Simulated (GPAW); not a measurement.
# TaCu3Te4 (P-43m) in GPAW: convergence with k mesh

Aim: find how far k mesh must go before the results for TaCu3Te4 settle, at RPBE. This setting moves, with any that are tied to it; all else stays.

Program: GPAW 26.7.0. These are calculated values, not measurements. Logs are shortened: lines on timing, memory, paths and dates and some standing lists are left out, and cuts for length are marked. The log counts tension as positive stress, the text compression.

## (1) The structure

The structure is cubic, space group P-43m (No. 215). Conventional cell: a = 5.960 Å, b = 5.960 Å, c = 5.960 Å, α = 90.00°, β = 90.00°, γ = 90.00°. Ta (site symmetry -43m) is surrounded by 4 Te at 2.65 Å and 6 Cu at 2.98 Å. Te (site symmetry 3m) is surrounded by 3 Cu at 2.60 Å and 1 Ta at 2.65 Å. Cu (site symmetry -42m) is surrounded by 4 Te at 2.60 Å and 2 Ta at 2.98 Å.

The cell comes from a database or a generator and needn't be the stable form of this composition.

## (2) With k mesh 1 × 1 × 1

Input file run.py:

```python
from ase.dft.bandgap import bandgap
from ase.io import read, write
from ase.units import GPa
from gpaw import GPAW, PW

atoms = read('POSCAR')

calc = GPAW(mode=PW(600),
            xc='RPBE',
            kpts={'size': (1, 1, 1), 'gamma': True},
            occupations={'name': 'fermi-dirac', 'width': 0.05},
            nbands=62,
            convergence={'density': 1e-05, 'energy': 1e-05},
            maxiter=100,
            txt='gpaw.txt')
atoms.calc = calc
energy = atoms.get_potential_energy()
forces = atoms.get_forces()
stress = atoms.get_stress()
calc.write('gs.gpw')
write('result.traj', atoms)
print(f'Energy: {energy:.6f} eV')
print('Forces (eV/A):')
print(forces.round(4))
print('Stress (GPa):', (stress / GPa).round(3))
print('Fermi level:', round(calc.get_fermi_level(), 4), 'eV')
print(f'Gap: {bandgap(calc)[0]:.4f} eV, direct: {bandgap(calc, direct=True)[0]:.4f} eV')
```

Input file POSCAR:

```
TaCu3Te4
1.0
    5.9598126600      0.0000000000      0.0000000000
    0.0000000000      5.9598126600      0.0000000000
    0.0000000000      0.0000000000      5.9598126600
Ta Te Cu
1 4 3
Direct
    0.0000000000      0.0000000000      0.0000000000
    0.7435226400      0.7435226400      0.2564773600
    0.7435226400      0.2564773600      0.7435226400
    0.2564773600      0.2564773600      0.2564773600
    0.2564773600      0.7435226400      0.7435226400
    0.0000000000      0.0000000000      0.5000000000
    0.5000000000      0.0000000000      0.0000000000
    0.0000000000      0.5000000000      0.0000000000
```

Potentials or basis: the program's PAW data sets (release 1.2.1) made for this functional, pw.

Started as:

```bash
$ OMP_NUM_THREADS=1 python run.py
```

gpaw.txt:

```text
__  _  _
 | _ |_)|_||  |
 |__||  | ||/\| - 26.7.0

Input parameters:
  mode=PW(ecut=600.0),
  convergence={'density': 1e-05, 'energy': 1e-05},
  kpts=MonkhorstPack(size=(1, 1, 1), gamma=True),
  maxiter=100,
  nbands=62,
  occupations=Occupations(name='fermi-dirac', width=0.05),
  xc=XC(name='RPBE')

Diagonalizing LCAO Hamiltonian
Converting LCAO to pw mode
     .--------------.
    /|              |
   / |              |
  /  |  Te          |
 *   |              |
 |   |       Te     |
 |   |         Te   |
 |   .--------------.
 Cu / Te           /
 | Cu             /
 |/              /
 Ta-----Cu------*

Atoms  # Å, Bohr magnetons
|   | symbol |        x |        y |        z |    initial magnetic moments |
|---|--------|----------|----------|----------|-----------------------------|
| 0 |     Ta | 0.000000 | 0.000000 | 0.000000 | ( 0.0000,  0.0000,  0.0000) |
| 1 |     Te | 4.431256 | 4.431256 | 1.528557 | ( 0.0000,  0.0000,  0.0000) |
| 2 |     Te | 4.431256 | 1.528557 | 4.431256 | ( 0.0000,  0.0000,  0.0000) |
| 3 |     Te | 1.528557 | 1.528557 | 1.528557 | ( 0.0000,  0.0000,  0.0000) |
| 4 |     Te | 1.528557 | 4.431256 | 4.431256 | ( 0.0000,  0.0000,  0.0000) |
| 5 |     Cu | 0.000000 | 0.000000 | 2.979906 | ( 0.0000,  0.0000,  0.0000) |
| 6 |     Cu | 2.979906 | 0.000000 | 0.000000 | ( 0.0000,  0.0000,  0.0000) |
| 7 |     Cu | 0.000000 | 2.979906 | 0.000000 | ( 0.0000,  0.0000,  0.0000) |

Unit cell  # Å
| periodic |        x |        y |        z |  lengths |    angles |
|----------|----------|----------|----------|----------|-----------|
|      yes | 5.959813 | 0.000000 | 0.000000 | 5.959813 | 90.000000 |
|      yes | 0.000000 | 5.959813 | 0.000000 | 5.959813 | 90.000000 |
|      yes | 0.000000 | 0.000000 | 5.959813 | 5.959813 | 90.000000 |

Number of symmetries: 24
Symmetry operations  # r_c * U_cc + t_c -> r_c
|    | kind |            matrix            |
|----|------|------------------------------|
|  0 |  E   |  1, 0, 0,  0, 1, 0,  0, 0, 1 |
|  1 |  σ   |  1, 0, 0,  0, 0, 1,  0, 1, 0 |
|  2 |  σ   |  1, 0, 0,  0, 0,-1,  0,-1, 0 |
|  3 |  C2  |  1, 0, 0,  0,-1, 0,  0, 0,-1 |
|  4 |  σ   |  0, 1, 0,  1, 0, 0,  0, 0, 1 |
[... 152 lines left out ...]

poisson solver:
  ecut: 4800.0  # eV

xc functional:
  name: RPBE with 2 nearest neighbor stencil

convergence criteria:
[... 6 lines left out ...]
|iter     | |      energy | eigst |  dens |
|---------|-|-------------|-------|-------|
|iter:   1| |  -33.680600 | +0.47 |       |
|iter:   2| |  -30.723864 | -1.12 | -0.96 |
|iter:   3| |  -29.205662 | -1.47 | -1.11 |
|iter:   4| |  -29.043378 | -2.19 | -1.37 |
|iter:   5| |  -29.040964 | -2.38 | -1.58 |
|iter:   6| |  -29.056987 | -3.18 | -1.92 |
|iter:   7| |  -29.064444 | -3.46 | -2.18 |
|iter:   8| |  -29.064020 | -4.62 | -2.83 |
|iter:   9| |  -29.064084c| -5.33 | -3.32 |
|iter:  10| |  -29.064090c| -6.29 | -3.78 |
|iter:  11| |  -29.064091c| -6.99 | -4.25 |
|iter:  12| |  -29.064091c| -7.67c| -4.93 |
|iter:  13| |  -29.064091c| -8.23c| -5.40c|

Converged in 13 steps
Energy contributions relative to reference atoms: (reference = -1298466.426397)

Energy contributions:
  Kinetic:          34.344692
  Coulomb:         -35.746421
  Zero:              0.417671
  External:          0.000000
  Xc:              -28.080033
  Entropy:          -0.000000
  Spinorbit:         0.000000
  ----------------------------
  Free energy:     -29.064091
  Extrapolated:    -29.064091

dipole moment: (-46.909799, -46.909799, -46.909799)  # |e|*Ang

Fermi level: 6.065
Eigenvalues  # (at kpt = [0.000, 0.000, 0.000])
| band index |      eig [eV] | occ [0-2] |
|------------|---------------|-----------|
|          0 |       -62.241 |     2.000 |
|        ... |               |           |
|         27 |         3.477 |     2.000 |
|         28 |         3.477 |     2.000 |
|         29 |         3.798 |     2.000 |
|         30 |         3.798 |     2.000 |
|         31 |         3.798 |     2.000 |
|         32 |         5.076 |     2.000 |
[... 8 lines left out ...]
|         41 |         9.400 |     0.000 |
|         42 |         9.684 |     0.000 |
|        ... |               |           |
|         61 |        17.419 |     0.000 |

Gap: 1.971 eV
Transition (v -> c):
  (s=0, k=0, n=34, [0.00, 0.00, 0.00]) -> (s=0, k=0, n=35, [0.00, 0.00, 0.00])
No difference between direct/indirect transitions

Forces  # eV/Ang
|        x |        y |        z |
|----------|----------|----------|
|  0.00000 |  0.00000 |  0.00000 |  # Ta   0
|  0.56488 |  0.56488 | -0.56488 |  # Te   1
|  0.56488 | -0.56488 |  0.56488 |  # Te   2
| -0.56488 | -0.56488 | -0.56488 |  # Te   3
| -0.56488 |  0.56488 |  0.56488 |  # Te   4
|  0.00000 | -0.00000 | -0.00000 |  # Cu   5
|  0.00000 | -0.00000 | -0.00000 |  # Cu   6
|  0.00000 | -0.00000 | -0.00000 |  # Cu   7

Stress tensor  # eV/Ang^3
|         x |         y |         z |
|-----------|-----------|-----------|
| -0.036893 |  0.000000 |  0.000000 |
|  0.000000 | -0.036893 | -0.000000 |
|  0.000000 | -0.000000 | -0.036893 |

# Writing to gs.gpw (mode='')
```

Run time: 13 s. Hardware: 1 thread of Arm Neoverse V1, shared host; peak memory 0.23 GiB.

Results:

* Free energy: -29.0641 eV
* Pressure: 5.9 GPa
* Largest force: 0.978 eV/Å
* Band gap on the k mesh: 1.97 eV, direct

## (3) With k mesh 2 × 2 × 2

Changes to run.py since step 2:

```diff
@@ -9,3 +9,3 @@
             xc='RPBE',
-            kpts={'size': (1, 1, 1), 'gamma': True},
+            kpts={'size': (2, 2, 2), 'gamma': True},
             occupations={'name': 'fermi-dirac', 'width': 0.05},
```

POSCAR is that of step 2.

Potentials or basis: the program's PAW data sets (release 1.2.1) made for this functional, pw.

Started as:

```bash
$ OMP_NUM_THREADS=1 python run.py
```

Wall time 52 s (1 thread of Arm Neoverse V1, shared host); peak memory 0.28 GiB.

What came out:

```yaml
Free_energy: -32.5484 eV
Pressure: 3.9 GPa
Largest_force: 0.406 eV/Å
Band_gap_on_the_k_mesh: 1.18 eV, indirect (least direct gap 1.70 eV)
```

## (4) With k mesh 3 × 3 × 3

Changes to run.py since step 3:

```diff
@@ -9,3 +9,3 @@
             xc='RPBE',
-            kpts={'size': (2, 2, 2), 'gamma': True},
+            kpts={'size': (3, 3, 3), 'gamma': True},
             occupations={'name': 'fermi-dirac', 'width': 0.05},
```

POSCAR is that of step 3.

Started as:

```bash
$ OMP_NUM_THREADS=1 python run.py
```

Run time: 52 s. Hardware: 1 thread of Arm Neoverse V1, shared host; peak memory 0.27 GiB.

Results (log left out):

```
Free energy            : -32.7014 eV
Pressure               : 3.7 GPa
Largest force          : 0.399 eV/Å
Band gap on the k mesh : 1.59 eV, indirect (least direct gap 1.71 eV)
```

## (5) With k mesh 4 × 4 × 4

Changes to run.py since step 4:

```diff
@@ -9,3 +9,3 @@
             xc='RPBE',
-            kpts={'size': (3, 3, 3), 'gamma': True},
+            kpts={'size': (4, 4, 4), 'gamma': True},
             occupations={'name': 'fermi-dirac', 'width': 0.05},
```

POSCAR is that of step 4.

Started as:

```bash
$ OMP_NUM_THREADS=1 python run.py
```

It took 2 min on 1 thread of Arm Neoverse V1, shared host; peak memory 0.32 GiB.

It converged, with:

| Property | Result |
| --- | --- |
| Free energy | -32.7044 eV |
| Pressure | 3.6 GPa |
| Largest force | 0.408 eV/Å |
| Band gap on the k mesh | 1.19 eV, indirect (least direct gap 1.64 eV) |

## (6) With k mesh 5 × 5 × 5

Changes to run.py since step 5:

```diff
@@ -9,3 +9,3 @@
             xc='RPBE',
-            kpts={'size': (4, 4, 4), 'gamma': True},
+            kpts={'size': (5, 5, 5), 'gamma': True},
             occupations={'name': 'fermi-dirac', 'width': 0.05},
```

POSCAR is that of step 5.

Potentials or basis: the program's PAW data sets (release 1.2.1) made for this functional, pw.

Started as:

```bash
$ OMP_NUM_THREADS=1 python run.py
```

Run time: 1.9 min. Hardware: 1 thread of Arm Neoverse V1, shared host; peak memory 0.32 GiB.

The run converged. Its results:

- Free energy: -32.7052 eV
- Pressure: 3.6 GPa
- Largest force: 0.408 eV/Å
- Band gap on the k mesh: 1.38 eV, indirect (least direct gap 1.70 eV)

## (7) With k mesh 6 × 6 × 6

Changes to run.py since step 6:

```diff
@@ -9,3 +9,3 @@
             xc='RPBE',
-            kpts={'size': (5, 5, 5), 'gamma': True},
+            kpts={'size': (6, 6, 6), 'gamma': True},
             occupations={'name': 'fermi-dirac', 'width': 0.05},
```

POSCAR is that of step 6.

Started as:

```bash
$ OMP_NUM_THREADS=1 python run.py
```

Wall time 3.8 min (1 thread of Arm Neoverse V1, shared host); peak memory 0.41 GiB.

Results (log left out):

* Free energy: -32.7052 eV
* Pressure: 3.6 GPa
* Largest force: 0.408 eV/Å
* Band gap on the k mesh: 1.19 eV, indirect (least direct gap 1.64 eV)

## (8) The series at a glance

```tsv
k mesh	energy less the tightest run, at zero smearing (meV/atom)	pressure (GPa)	largest force (eV/Å)	gap on the mesh (eV)	SCF cycles	CPU time (s)	peak memory (GiB)
1 × 1 × 1	455.14	5.91	0.978	1.971	13	13	0.23
2 × 2 × 2	19.60	3.91	0.406	1.179	12	52	0.28
3 × 3 × 3	0.48	3.65	0.399	1.589	12	52	0.27
4 × 4 × 4	0.09	3.65	0.408	1.187	12	120	0.32
5 × 5 × 5	0.00	3.64	0.408	1.376	12	120	0.32
6 × 6 × 6	0.00	3.64	0.408	1.186	12	230	0.41
```

Against the tightest run, the energy stays within 1 meV/atom from 3 × 3 × 3 on; the pressure stays within 0.1 GPa from 3 × 3 × 3 on; the largest force stays within 0.005 eV/Å from 4 × 4 × 4 on. Not settled before the last step: the gap on the mesh (to 0.01 eV). Meshes of other sizes hit other points, so gaps and Fermi surfaces needn't settle smoothly. The tightest run that finished is the yardstick and may itself not be fully converged.

Caveats: with these Cu and Au data sets, volumes or pressures lay over 1.5 % or 2 GPa off other programs in two to four cells of ten; spin-orbit coupling is left out, which moves the levels of the heavy elements.
